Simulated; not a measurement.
TiAs:

```xyz
4
Lattice="3.6802 0.0000 0.0000 -1.8401 3.1871 0.0000 0.0000 0.0000 6.0237" Properties=species:S:1:pos:R:3 pbc="T T T"
As    0.0000    2.1248    1.5059
As    1.8401    1.0624    4.5178
Ti    0.0000    0.0000    0.0000
Ti    0.0000    0.0000    3.0118
```

The cell is a database's computed one.

```yaml
Program: an electronic-structure code
Task: single point
Functional: PBE
Potentials_or_basis: all-electron LAPW, scalar-relativistic
Cutoff: 265 eV (chosen from the basis error)
Basis_error_allowed: 0.001 eV/atom
k_mesh: 8 × 8 × 5
Occupations: fermi-dirac, width 0.05 eV
Spin: no spin polarisation
```

On this cell: pressure 1.1 GPa; largest force under 0.003 eV/Å; band gap on the k mesh none (metal or under the smearing width).

The same run follows on a disturbed copy (atoms moved at random, drawn with an rms of 0.05 Å):

```xyz
4
Lattice="3.6802 0.0000 0.0000 -1.8401 3.1871 0.0000 0.0000 0.0000 6.0237" Properties=species:S:1:pos:R:3 pbc="T T T"
As    0.0400    2.1339    1.4846
As    1.8641    1.1089    4.5370
Ti   -0.0194   -0.0221   -0.0149
Ti    0.0015    0.0215    2.9072
```

**Question.** What changes?

**Answer.** The energy (extrapolated to zero smearing) moves by +20.6 meV/atom; pressure 1.7 GPa; largest force 0.987 eV/Å; band gap on the k mesh none (metal or under the smearing width).

Forces on the atoms (eV/Å):
```
As  -0.439 -0.052 -0.179
As  -0.192 -0.403 -0.651
Ti   0.417  0.474 -0.133
Ti   0.214 -0.020  0.963
```

Stress tensor (GPa, compression positive):
```
0.60 0.49 0.06
0.49 1.73 0.15
0.06 0.15 2.74
```

Of two timed runs behind this (PBE single point; inputs of 4 atoms), the shorter took 30 s of wall time and the longer 4.5 min, on 2 threads of Intel Xeon at 2.5 GHz (Skylake/Cascade Lake). Launch command: `dft run input.yaml --threads 2 --pin off --max-ram 6144MiB --backend cpu --events-out ev --progress --plain --runs-dir out`. The hosts were shared, so the times are rough. The program was a development build.
